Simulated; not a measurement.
# WN2: a line through a two-coordinate scan

Aim: follow the energy of WN2 (P6_3/mmc, No. 194; 6 atoms in the cell) along one coordinate, strain +e along z and -e/2 along x and y, with the other held at amplitude of mode 4 (125 cm⁻¹) = −0.095 Å.

Method: DFT LDA, scalar-relativistic, plane waves, PAW.

### Step 1. The system as given

It takes space group P6_3/mmc (No. 194, hexagonal). Conventional cell: a = 2.884 Å, b = 2.884 Å, c = 7.697 Å, α = 90.00°, β = 90.00°, γ = 120.00°. Around W (site symmetry -6m2) lie 6 N at 2.07 Å. Around N (site symmetry 3m) lie 1 N at 1.38 Å and 3 W at 2.07 Å.

As a file:

```
CELL_PARAMETERS angstrom
2.88389 0.00000 0.00000
-1.44194 2.49752 0.00000
0.00000 0.00000 7.69672
ATOMIC_POSITIONS crystal
W 0.33333 0.66667 0.75000
W 0.66667 0.33333 0.25000
N 0.00000 0.00000 0.91021
N 0.00000 0.00000 0.08979
N 0.00000 0.00000 0.41021
N 0.00000 0.00000 0.58979
```

It goes back to an entry of the Materials Project, which need not be the stable form.

It is the result of an earlier relaxation at this level (volume 9.24 Å³/atom; gap on the mesh: 1.42 eV).

### Step 2. The scan

The energy is mapped over a normal mode and a strain (zone-centre modes of the cell shown) (x along [1 0 0], y along [1 2 0], z along [0 0 1] of the conventional cell).

The axes are (1) amplitude of mode 4 (125 cm⁻¹), largest displacement in the unstrained cell: 7 values from −0.142 Å; (2) strain +e along z and -e/2 along x and y: 7 values from −7.00 %.

Nothing else is relaxed (the pattern is fixed in fractional coordinates). Energies count from the relaxed high-symmetry cell. Points are written as (first, second).

The modes come from a phonon run on the reference cell, made beforehand.

Displacement patterns for an amplitude of 1 (Å):

```
atom      x1     y1     z1
  W1   1.000  0.000  0.000
  W2  -1.000  0.000  0.000
  N3   0.657  0.000  0.000
  N4  -0.657  0.000  0.000
  N5  -0.657  0.000  0.000
  N6   0.657  0.000  0.000
```

### Step 3. The run at (−0.095 Å, −7.00 %)

Input file input.yaml:

```yaml
crystal:
  lattice:
    - [2.9848219543, 0.0, 0.0]
    - [-1.4924109772, 2.5849316382, 0.0]
    - [0.0, 0.0, 7.1579516142]
  atoms:
    - { symbol: W, position: [0.3004956963, 0.6666666667, 0.75] }
    - { symbol: W, position: [0.6995043037, 0.3333333333, 0.25] }
    - { symbol: "N", position: [-0.021572475, 0.0, 0.9102124405] }
    - { symbol: "N", position: [0.021572475, 0.0, 0.0897875595] }
    - { symbol: "N", position: [0.021572475, 0.0, 0.4102124405] }
    - { symbol: "N", position: [-0.021572475, 0.0, 0.5897875595] }
basis:
  ecutwfc: 520.0
kpoints:
  mp_grid: { grid: [12, 12, 4] }
hamiltonian:
  xc: lda
  pseudopotentials: { kind: paw, paw: { folder: soft_1 } }
scf:
  occupations: { method: gaussian, width: 0.05 }
output:
  forces: true
  stress: true
  eigenvalues: true
```

Command:

```
$ dft run input.yaml --threads 2 --pin off --max-ram 4096MiB --backend cpu --events-out ev --progress --plain --runs-dir out
```

Log (excerpt; [...] marks lines left out):

```text
Warning: <dir> the record states the generating functional pbe (its physics header spells it `PBE`), which answers neither for hamiltonian.xc's functional nor for the lda family's — results may be inconsistent (PPs are generated against a specific XC)
[...]
Warning: RAYON_NUM_THREADS=2 ignored (pool sized by the plan → 2); use --threads N
[...]
Pseudopotentials: kind: paw
Pseudopotential: W, paw, valence charge 14, recommended cutoff 420 eV (normal), <dir>
Pseudopotential: N, paw, valence charge 5, recommended cutoff 420 eV (normal), <dir>
Functional definition: SPW92
[...]
Crystal: 6 atoms, lattice volume = 55.228 Å³
Basis set: ecut = 520 eV, 1539 PW (Γ)
Bands: 30, of which v1, the nominal top of the filled ones, is band 24 counted from 1 (23 counted from 0)
Symmetry: 4 space group operations
Space group: P21/m (ITA 11), of the structure as read, at distance tolerance 3.8e-5 Å
k-points: 222 of 576
[...]
SCF iter   1: F=—  HF=-21760.792468 eV  |F-HF|=—  |Δ(HF+E_count)|=         —  Δρ=1.11e-1  dr2=5.53e0  ethr=3.10e-3  ⟨swp⟩=6.1  Hψ=29325  notcnv=0
[...]
SCF iter   7: F=-21759.005472 eV  HF=-21759.005472 eV  |F-HF|=9.82e-10  |Δ(HF+E_count)|=   7.35e-8  Δρ=6.66e-6  dr2=1.60e-8  ethr=2.08e-10  ⟨swp⟩=10.0  Hψ=31278  notcnv=0
[...]
SCF converged after 7 iterations
Free energy (F): -21759.005472 eV
[...]
E sigma→0 (E₀):  -21759.005472 eV
Fermi energy:    18.714787 eV
[...]
--- Forces (eV/Å), atoms counted from 1 ---
  atom   1  W      0.98776660    -0.05969012     0.00000000
  atom   2  W     -0.98776660     0.05969012     0.00000000
  atom   3  N     -0.20957574     0.01769820    -2.76120555
  atom   4  N      0.20957574    -0.01769820     2.76120555
  atom   5  N      0.20957574    -0.01769820    -2.76120555
  atom   6  N     -0.20957574     0.01769820     2.76120555
[...]
--- Stress (GPa, compression-positive) ---
      -13.398590      -2.810997       0.000000
       -2.810997     -13.360517       0.000000
        0.000000       0.000000      69.188975
  P = ⅓ Tr σ = 14.1433 GPa (141.433 kbar)
--- Band table (eV; the first three rows and the last of 222) ---
[...]
```

Wall time 24 s (2 threads of Arm Neoverse N1, shared host); peak memory 0.58 GiB.

Energy on the map's scale: 1.11 eV.

### Step 4. A run with other settings

input.yaml, as its differences from that of step 3:

```diff
@@ -13,3 +13,3 @@
 basis:
-  ecutwfc: 520.0
+  ecutwfc: "50 eV"
 kpoints:
@@ -21,5 +21,6 @@
   occupations: { method: gaussian, width: 0.05 }
+  max_iter: 100
 output:
   forces: true
+  eigenvalues: true
   stress: true
-  eigenvalues: true
```

Command:

```
$ dft run input.yaml --threads 2 --pin off --max-ram 4096MiB --backend cpu --events-out ev --progress --plain --runs-dir out
```

Log (excerpt; [...] marks lines left out):

```text
Warning: basis.ecutwfc = 50 eV is below the records' recommended 420 eV, and the density's cutoff is lower with it unless basis.ecutrho_ratio is high enough to keep the records' density cutoff: compare with a run at a higher cutoff
Warning: <dir> the record states the generating functional pbe (its physics header spells it `PBE`), which answers neither for hamiltonian.xc's functional nor for the lda family's — results may be inconsistent (PPs are generated against a specific XC)
[...]
Warning: RAYON_NUM_THREADS=2 ignored (pool sized by the plan → 2); use --threads N
[...]
[... 4 set-up lines as earlier in the session ...]
[...]
Crystal: 6 atoms, lattice volume = 55.228 Å³
Basis set: ecut = 50 eV, 51 PW (Γ)
Bands: 30, of which v1, the nominal top of the filled ones, is band 24 counted from 1 (23 counted from 0)
[... 2 set-up lines as earlier in the session ...]
k-points: 222 of 576
[...]
SCF iter   1: F=—  HF=-21258.205037 eV  |F-HF|=—  |Δ(HF+E_count)|=         —  Δρ=7.82e-1  dr2=3.04e2  ethr=3.10e-3  ⟨swp⟩=1.0  Hψ=9871  notcnv=0
[...]
SCF iter   9: F=-21020.607433 eV  HF=-21020.607433 eV  |F-HF|=1.21e-9  |Δ(HF+E_count)|=   3.12e-8  Δρ=2.06e-6  dr2=1.87e-9  ethr=1.41e-10  ⟨swp⟩=2.0  Hψ=20969  notcnv=0
[...]
SCF converged after 9 iterations
Free energy (F): -21020.607433 eV
[...]
E sigma→0 (E₀):  -21020.606938 eV
Entropy (-TS):   -0.000991 eV (-0.165 meV/atom)
Fermi energy:    29.016197 eV
[...]
--- Forces (eV/Å), atoms counted from 1 ---
  atom   1  W      6.64574007    -0.29129572     0.00000000
  atom   2  W     -6.64574007     0.29129572     0.00000000
  atom   3  N     -9.44512173     0.17511108   -55.69769231
  atom   4  N      9.44512173    -0.17511108    55.69769231
  atom   5  N      9.44512173    -0.17511108   -55.69769231
  atom   6  N     -9.44512173     0.17511108    55.69769231
[...]
--- Stress (GPa, compression-positive) ---
    -2043.791524     -34.643720       0.000000
      -34.643720   -2048.926811       0.000000
        0.000000       0.000000   -1457.272924
  P = ⅓ Tr σ = -1849.9971 GPa (-18499.971 kbar)
--- Band table (eV; the first three rows and the last of 222) ---
[...]
```

Wall time 2.8 s (2 threads of Arm Neoverse N1, shared host); peak memory 0.28 GiB.

### Step 5. Checking the result

This run ends as converged, with warnings (cutoff below recommended, pseudo functional mismatch). It gives a pressure of -1850 GPa and a largest force of 56.5 eV/Å, far from the sound run.

Look at the input: basis.ecutwfc is 50 eV. The basis cutoff is far too low: the plane waves can't represent the orbitals near the cores. The potentials' recommended cutoff is 420 eV.

The way back: set basis.ecutwfc to 520.0.

```
    run     ending    energy change  pressure (GPa)  gap (eV)  force (eV/Å)  cycles   time
 step 3  converged                0            14.1      0.97          2.77       7   24 s
altered  converged  +123.07 eV/atom         -1850.0      0.00         56.49       9  2.8 s
```

Changing the cutoff moves the energy by +123.07 eV/atom, and the pressure goes from 14.1 to -1850.0 GPa, the gap on the mesh closes (it was 0.97 eV) and the largest force goes from 2.77 to 56.49 eV/Å. The lower cutoff gives the higher energy: the smaller basis describes the state less well. The log warns that the cutoff is under what these potentials recommend, so the shift is basis error. Cost: 9 SCF cycles against 7, 2.8 s against 24 s.

### Step 6. Grid point (−0.095 Å, −4.67 %)

input.yaml, as its differences from that of step 3:

```diff
@@ -2,5 +2,5 @@
   lattice:
-    - [2.9848219543, 0.0, 0.0]
-    - [-1.4924109772, 2.5849316382, 0.0]
-    - [0.0, 0.0, 7.1579516142]
+    - [2.951224683, 0.0, 0.0]
+    - [-1.4756123415, 2.5558355478, 0.0]
+    - [0.0, 0.0, 7.3372852407]
   atoms:
```

Command:

```
$ dft run input.yaml --threads 2 --pin off --max-ram 4096MiB --backend cpu --events-out ev --progress --plain --runs-dir out
```

Log (excerpt; [...] marks lines left out):

```text
Warning: <dir> the record states the generating functional pbe (its physics header spells it `PBE`), which answers neither for hamiltonian.xc's functional nor for the lda family's — results may be inconsistent (PPs are generated against a specific XC)
[...]
Warning: RAYON_NUM_THREADS=2 ignored (pool sized by the plan → 2); use --threads N
[...]
[... 4 set-up lines as earlier in the session ...]
[...]
Crystal: 6 atoms, lattice volume = 55.344 Å³
Basis set: ecut = 520 eV, 1515 PW (Γ)
Bands: 30, of which v1, the nominal top of the filled ones, is band 24 counted from 1 (23 counted from 0)
[... 2 set-up lines as earlier in the session ...]
k-points: 222 of 576
[...]
SCF iter   1: F=—  HF=-21761.278405 eV  |F-HF|=—  |Δ(HF+E_count)|=         —  Δρ=1.08e-1  dr2=5.04e0  ethr=3.10e-3  ⟨swp⟩=6.0  Hψ=29297  notcnv=0
[...]
SCF iter   7: F=-21759.578689 eV  HF=-21759.578689 eV  |F-HF|=1.60e-9  |Δ(HF+E_count)|=   2.17e-7  Δρ=5.89e-6  dr2=1.17e-8  ethr=2.08e-10  ⟨swp⟩=10.0  Hψ=29814  notcnv=0
[...]
SCF converged after 7 iterations
Free energy (F): -21759.578689 eV
[...]
E sigma→0 (E₀):  -21759.578689 eV
Fermi energy:    18.703488 eV
[...]
--- Forces (eV/Å), atoms counted from 1 ---
  atom   1  W      0.99830452    -0.05215278    -0.00000000
  atom   2  W     -0.99830452     0.05215278     0.00000000
  atom   3  N     -0.09304399     0.01388689    -1.55149714
  atom   4  N      0.09304399    -0.01388689     1.55149714
  atom   5  N      0.09304399    -0.01388689    -1.55149714
  atom   6  N     -0.09304399     0.01388689     1.55149714
[...]
--- Stress (GPa, compression-positive) ---
       -9.724436      -2.456112      -0.000000
       -2.456112      -9.574797       0.000000
       -0.000000       0.000000      44.121200
  P = ⅓ Tr σ = 8.2740 GPa (82.740 kbar)
--- Band table (eV; the first three rows and the last of 222) ---
[...]
```

It took 22 s on 2 threads of Arm Neoverse N1, shared host; peak memory 0.59 GiB.

On the map this point reads 0.53 eV.

### Step 7. The run at (−0.095 Å, −2.33 %)

input.yaml, as its differences from that of step 6:

```diff
@@ -2,5 +2,5 @@
   lattice:
-    - [2.951224683, 0.0, 0.0]
-    - [-1.4756123415, 2.5558355478, 0.0]
-    - [0.0, 0.0, 7.3372852407]
+    - [2.9174832175, 0.0, 0.0]
+    - [-1.4587416087, 2.5266145814, 0.0]
+    - [0.0, 0.0, 7.5173885393]
   atoms:
```

Command:

```
$ dft run input.yaml --threads 2 --pin off --max-ram 4096MiB --backend cpu --events-out ev --progress --plain --runs-dir out
```

Log (excerpt; [...] marks lines left out):

```text
[...]
SCF converged after 7 iterations
Free energy (F): -21759.909397 eV
[...]
E sigma→0 (E₀):  -21759.909397 eV
Fermi energy:    18.637593 eV
[...]
--- Forces (eV/Å), atoms counted from 1 ---
  atom   1  W      1.00087056    -0.04547437     0.00000000
  atom   2  W     -1.00087056     0.04547437     0.00000000
  atom   3  N     -0.00522881     0.01048394    -0.59875180
  atom   4  N      0.00522881    -0.01048394     0.59875180
  atom   5  N      0.00522881    -0.01048394    -0.59875180
  atom   6  N     -0.00522881     0.01048394     0.59875180
[...]
--- Stress (GPa, compression-positive) ---
       -5.267709      -2.133491       0.000000
       -2.133491      -5.029347       0.000000
        0.000000       0.000000      20.855308
  P = ⅓ Tr σ = 3.5194 GPa (35.194 kbar)
--- Band table (eV; the first three rows and the last of 222) ---
[...]
```

Run time: 21 s. Hardware: 2 threads of Arm Neoverse N1, shared host; peak memory 0.59 GiB.

That is 0.20 eV from the zero.

### Step 8. Grid point (−0.095 Å, 0.00 %)

input.yaml, as its differences from that of step 7:

```diff
@@ -2,5 +2,5 @@
   lattice:
-    - [2.9174832175, 0.0, 0.0]
-    - [-1.4587416087, 2.5266145814, 0.0]
-    - [0.0, 0.0, 7.5173885393]
+    - [2.8838859462, 0.0, 0.0]
+    - [-1.4419429731, 2.497518491, 0.0]
+    - [0.0, 0.0, 7.6967221658]
   atoms:
```

Command:

```
$ dft run input.yaml --threads 2 --pin off --max-ram 4096MiB --backend cpu --events-out ev --progress --plain --runs-dir out
```

Log (excerpt; [...] marks lines left out):

```text
[...]
SCF converged after 7 iterations
Free energy (F): -21760.012112 eV
[...]
E sigma→0 (E₀):  -21760.012112 eV
Fermi energy:    18.513109 eV
[...]
--- Forces (eV/Å), atoms counted from 1 ---
  atom   1  W      0.99557818    -0.03949802     0.00000000
  atom   2  W     -0.99557818     0.03949802     0.00000000
  atom   3  N      0.05984025     0.00746685     0.12075709
  atom   4  N     -0.05984025    -0.00746685    -0.12075709
  atom   5  N     -0.05984025    -0.00746685     0.12075709
  atom   6  N      0.05984025     0.00746685    -0.12075709
[...]
--- Stress (GPa, compression-positive) ---
       -0.083937      -1.831122       0.000000
       -1.831122       0.222557       0.000000
        0.000000       0.000000      -0.577898
  P = ⅓ Tr σ = -0.1464 GPa (-1.464 kbar)
--- Band table (eV; the first three rows and the last of 222) ---
[...]
```

Run time: 21 s. Hardware: 2 threads of Arm Neoverse N1, shared host; peak memory 0.59 GiB.

On the map this point reads 0.10 eV.

### Step 9. Grid point (−0.095 Å, 2.33 %)

input.yaml, as its differences from that of step 8:

```diff
@@ -2,5 +2,5 @@
   lattice:
-    - [2.8838859462, 0.0, 0.0]
-    - [-1.4419429731, 2.497518491, 0.0]
-    - [0.0, 0.0, 7.6967221658]
+    - [2.8502886749, 0.0, 0.0]
+    - [-1.4251443375, 2.4684224006, 0.0]
+    - [0.0, 0.0, 7.8760557923]
   atoms:
```

Command:

```
$ dft run input.yaml --threads 2 --pin off --max-ram 4096MiB --backend cpu --events-out ev --progress --plain --runs-dir out
```

Log (excerpt; [...] marks lines left out):

```text
[...]
SCF converged after 7 iterations
Free energy (F): -21759.903489 eV
[...]
E sigma→0 (E₀):  -21759.903489 eV
Fermi energy:    18.285635 eV
[...]
--- Forces (eV/Å), atoms counted from 1 ---
  atom   1  W      0.98258296    -0.03403889     0.00000000
  atom   2  W     -0.98258296     0.03403889     0.00000000
  atom   3  N      0.10759657     0.00478997     0.64018722
  atom   4  N     -0.10759657    -0.00478997    -0.64018722
  atom   5  N     -0.10759657    -0.00478997     0.64018722
  atom   6  N      0.10759657     0.00478997    -0.64018722
[...]
--- Stress (GPa, compression-positive) ---
        5.840257      -1.539308       0.000000
       -1.539308       6.197402       0.000000
        0.000000       0.000000     -20.429440
  P = ⅓ Tr σ = -2.7973 GPa (-27.973 kbar)
--- Band table (eV; the first three rows and the last of 222) ---
[...]
```

Run time: 21 s. Hardware: 2 threads of Arm Neoverse N1, shared host; peak memory 0.59 GiB.

Energy on the map's scale: 0.21 eV.

### Step 10. Point (−0.095 Å, 4.67 %)

input.yaml, as its differences from that of step 9:

```diff
@@ -2,5 +2,5 @@
   lattice:
-    - [2.8502886749, 0.0, 0.0]
-    - [-1.4251443375, 2.4684224006, 0.0]
-    - [0.0, 0.0, 7.8760557923]
+    - [2.8165472093, 0.0, 0.0]
+    - [-1.4082736047, 2.4392014342, 0.0]
+    - [0.0, 0.0, 8.0561590909]
   atoms:
```

Command:

```
$ dft run input.yaml --threads 2 --pin off --max-ram 4096MiB --backend cpu --events-out ev --progress --plain --runs-dir out
```

Log (excerpt; [...] marks lines left out):

```text
[...]
SCF converged after 7 iterations
Free energy (F): -21759.594248 eV
[...]
E sigma→0 (E₀):  -21759.594248 eV
Fermi energy:    18.062319 eV
[...]
--- Forces (eV/Å), atoms counted from 1 ---
  atom   1  W      0.96199345    -0.02897013     0.00000000
  atom   2  W     -0.96199345     0.02897013     0.00000000
  atom   3  N      0.14200208     0.00242951     0.98668644
  atom   4  N     -0.14200208    -0.00242951    -0.98668644
  atom   5  N     -0.14200208    -0.00242951     0.98668644
  atom   6  N      0.14200208     0.00242951    -0.98668644
[...]
--- Stress (GPa, compression-positive) ---
       12.538731      -1.252864       0.000000
       -1.252864      12.931772       0.000000
        0.000000       0.000000     -38.905363
  P = ⅓ Tr σ = -4.4783 GPa (-44.783 kbar)
--- Band table (eV; the first three rows and the last of 222) ---
[...]
```

It took 21 s on 2 threads of Arm Neoverse N1, shared host; peak memory 0.59 GiB.

Energy on the map's scale: 0.52 eV.

### Step 11. The run at (−0.095 Å, 7.00 %)

input.yaml, as its differences from that of step 10:

```diff
@@ -2,5 +2,5 @@
   lattice:
-    - [2.8165472093, 0.0, 0.0]
-    - [-1.4082736047, 2.4392014342, 0.0]
-    - [0.0, 0.0, 8.0561590909]
+    - [2.7829499381, 0.0, 0.0]
+    - [-1.391474969, 2.4101053438, 0.0]
+    - [0.0, 0.0, 8.2354927174]
   atoms:
```

Command:

```
$ dft run input.yaml --threads 2 --pin off --max-ram 4096MiB --backend cpu --events-out ev --progress --plain --runs-dir out
```

Log (excerpt; [...] marks lines left out):

```text
Warning: <dir> the record states the generating functional pbe (its physics header spells it `PBE`), which answers neither for hamiltonian.xc's functional nor for the lda family's — results may be inconsistent (PPs are generated against a specific XC)
[...]
Warning: RAYON_NUM_THREADS=2 ignored (pool sized by the plan → 2); use --threads N
[...]
[... 4 set-up lines as earlier in the session ...]
[...]
Crystal: 6 atoms, lattice volume = 55.237 Å³
Basis set: ecut = 520 eV, 1483 PW (Γ)
Bands: 30, of which v1, the nominal top of the filled ones, is band 24 counted from 1 (23 counted from 0)
[... 2 set-up lines as earlier in the session ...]
k-points: 222 of 576
[...]
SCF iter   1: F=—  HF=-21760.637240 eV  |F-HF|=—  |Δ(HF+E_count)|=         —  Δρ=9.73e-2  dr2=3.83e0  ethr=3.10e-3  ⟨swp⟩=6.0  Hψ=29387  notcnv=0
[...]
SCF iter   7: F=-21759.097472 eV  HF=-21759.097472 eV  |F-HF|=1.07e-9  |Δ(HF+E_count)|=   1.24e-8  Δρ=3.29e-6  dr2=2.54e-9  ethr=2.08e-10  ⟨swp⟩=8.8  Hψ=27505  notcnv=0
[...]
SCF converged after 7 iterations
Free energy (F): -21759.097472 eV
[...]
E sigma→0 (E₀):  -21759.097472 eV
Fermi energy:    17.855161 eV
[...]
--- Forces (eV/Å), atoms counted from 1 ---
  atom   1  W      0.93433543    -0.02428124     0.00000000
  atom   2  W     -0.93433543     0.02428124    -0.00000000
  atom   3  N      0.16576022     0.00040861     1.18097261
  atom   4  N     -0.16576022    -0.00040861    -1.18097261
  atom   5  N     -0.16576022    -0.00040861     1.18097261
  atom   6  N      0.16576022     0.00040861    -1.18097261
[...]
--- Stress (GPa, compression-positive) ---
       19.964079      -0.973687      -0.000000
       -0.973687      20.380720      -0.000000
       -0.000000      -0.000000     -55.953775
  P = ⅓ Tr σ = -5.2030 GPa (-52.030 kbar)
--- Band table (eV; the first three rows and the last of 222) ---
[...]
```

Run time: 23 s. Hardware: 2 threads of Arm Neoverse N1, shared host; peak memory 0.59 GiB.

On the map this point reads 1.02 eV.

### Step 12. What came out

```
strain +e along z and -e/2 along x and y (%)  step  energy (eV)  slope (eV per %)  pressure (GPa)  band gap on the k-mesh (eV)  largest force on an atom (eV/Å)
                                       −7.00     3         1.11             −0.30            14.1                         0.97                             2.77
                                       −4.67     6         0.53             −0.19             8.3                         1.23                             1.55
                                       −2.33     7         0.20             −0.09             3.5                         1.34                             1.00
                                        0.00     8         0.10              0.00            −0.1                         1.30                             1.00
                                        2.33     9         0.21              0.09            −2.8                         1.02                             0.98
                                        4.67    10         0.52              0.17            −4.5                         0.72                             1.00
                                        7.00    11         1.02              0.25            −5.2                         0.42                             1.19
```

Energies count from the relaxed high-symmetry cell. Slopes come from the forces (and the stress, where the cell changes), not from differences of energies.

```
                                            run                                      outcome
step 4, run with ecutwfc 50 eV (against step 3)  converged, 9 SCF cycles; not a sound result
```

What this shows: The lowest point computed on the line is at 0.00 %, 0.10 eV from the zero. A fit to energies and slopes at the lowest point and its two neighbours puts the minimum at −0.058 %, with a curvature of about 0.039 eV per %². The highest point computed, at −7.00 %, lies 1.01 eV above the lowest. This is one cut through a surface in two coordinates; the map's lowest point lies off it. Spin-orbit coupling is left out, which matters for the bands of W.

The gaps are Kohn-Sham values of a semilocal functional, not quasiparticle or optical gaps. Such gaps usually fall short of the measured ones.
